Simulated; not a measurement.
## GeS2: how the k-point mesh moves the results

Computed with DFT PBE, scalar-relativistic, plane waves, PAW.

```
CELL_PARAMETERS angstrom
3.49870 0.01897 -0.03041
0.01897 3.47599 -0.00728
-0.09925 -0.02376 11.19853
ATOMIC_POSITIONS crystal
Ge 0.98501 0.01429 0.49577
Ge 0.52013 0.54050 0.99602
S 0.00088 0.48905 0.86906
S 0.97555 0.49227 0.37727
S 0.55903 0.05562 0.62287
S 0.50332 0.96829 0.12735
```

| Property | Result |
| --- | --- |
| plane-wave cutoff | 420 eV |
| occupation rule | Gaussian smearing, 0.02 eV |
| spin treatment | unpolarised |

The atoms stay fixed while the k-point mesh is varied. ΔE is the energy extrapolated to zero smearing, less that of the reference run (8×8×2). The cell was strained and its atoms displaced at random, so that forces don't vanish. The meshes are Γ-centred. Pressure is positive in compression.

Times are rough; the reference took 16 s on 1 thread of Intel(R) Xeon(R) Platinum 8488C (Sapphire Rapids), with other jobs on the host, peak memory 0.53 GiB.

Problem. Tried: 1×1×1, 2×2×1, 4×4×1, 6×6×2, 8×8×2. From which k-point mesh on does the energy per atom stay within 100, 10 and 1 meV of the reference?

Solution. 4×4×1 for 100 meV, 6×6×2 for 10 meV, none but the reference for 1 meV. The reference itself isn't shown to be converged. At 6×6×2, where the energy is within 10 meV, force components already agree to within 0.008 eV/Å, where the largest force is 2.436 eV/Å.

```tsv
mesh	ΔE (meV/atom)	P (GPa)	largest change of a force component (eV/Å)	gap on mesh (eV)	irreducible points	wall time (s)
1×1×1	2952	28.06	1.167	1.143	1	0.84
2×2×1	426	9.13	0.461	0.914	4	1.1
4×4×1	22.6	4.91	0.047	0.952	10	2.8
6×6×2	1.77	4.68	0.008	0.959	40	9.7
8×8×2	0.00	4.66	0.000	0.959	68	16
```

This form isn't the usual stable structure of the compound.